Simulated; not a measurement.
SiC (Moissanite 3C) under changes of volume

One of the cells (10.346 Å³/atom); the others are scaled copies at fixed shape and fractional positions:

```
CELL_PARAMETERS angstrom
0.00000 2.17900 2.17900
2.17900 0.00000 2.17900
2.17900 2.17900 0.00000
ATOMIC_POSITIONS crystal
Si 0.00000 0.00000 0.00000
C 0.75000 0.75000 0.75000
```

```yaml
Program: an electronic-structure code
Functional: RPBE
Potentials_or_basis: built-in PAW
Cutoff: "420 eV (not typed: the program's choice for these potentials)"
k_mesh: 10 × 10 × 10
Occupations: fermi-dirac, width 0.05 eV
Spin: no spin polarisation
```

```tsv
volume (Å³/atom)	energy over the lowest point (meV/atom)	pressure (GPa)	gap on the mesh (eV)
9.725	?	?	?
9.932	35.27	16.7	1.33
10.139	17.19	11.4	1.35
10.346	5.66	6.5	1.37
10.553	0.11	2.1	1.39
10.760	0.00	-1.9	1.41
10.967	4.76	-5.5	1.42
```

Question: What does the run at 9.725 Å³/atom give?

Answer: Energy over the lowest point 60.61 meV/atom; pressure 22.6 GPa; gap on the mesh 1.31 eV.

Worked out: A Birch-Murnaghan fit of order 3 (a polynomial in V^(-2/3)) to the other rows has its minimum at 10.66 Å³/atom with B0 = V·E''(V) = 205 GPa and B' = 4.0. It gives 60.63 meV/atom at 9.725 Å³/atom, against the run's 60.61, and -dE/dV = 22.6 GPa, against 22.6. A straight line through the other rows of the gap, of slope 0.938 eV per unit of ln V, extrapolates to 1.31 eV, against the run's 1.31.

Energies are extrapolated to zero smearing.

Caveats: the PAW data sets come from PBE, with cores solved anew for the run's functional, which leaves a small shift of forces and pressure.

A mesh can miss the band edges.

Cost: 7 timed runs behind this (RPBE single point; inputs of 2 atoms) needed 0.53 to 1.4 s of wall time each (median 0.67 s), on 2 threads of Intel Xeon at 2.6 GHz (Ice Lake). Launch command: `dft run input.yaml --threads 2 --pin off --max-ram 5120MiB --backend cpu --events-out ev --progress --plain --runs-dir out`. The hosts were shared, and the program was a development build.
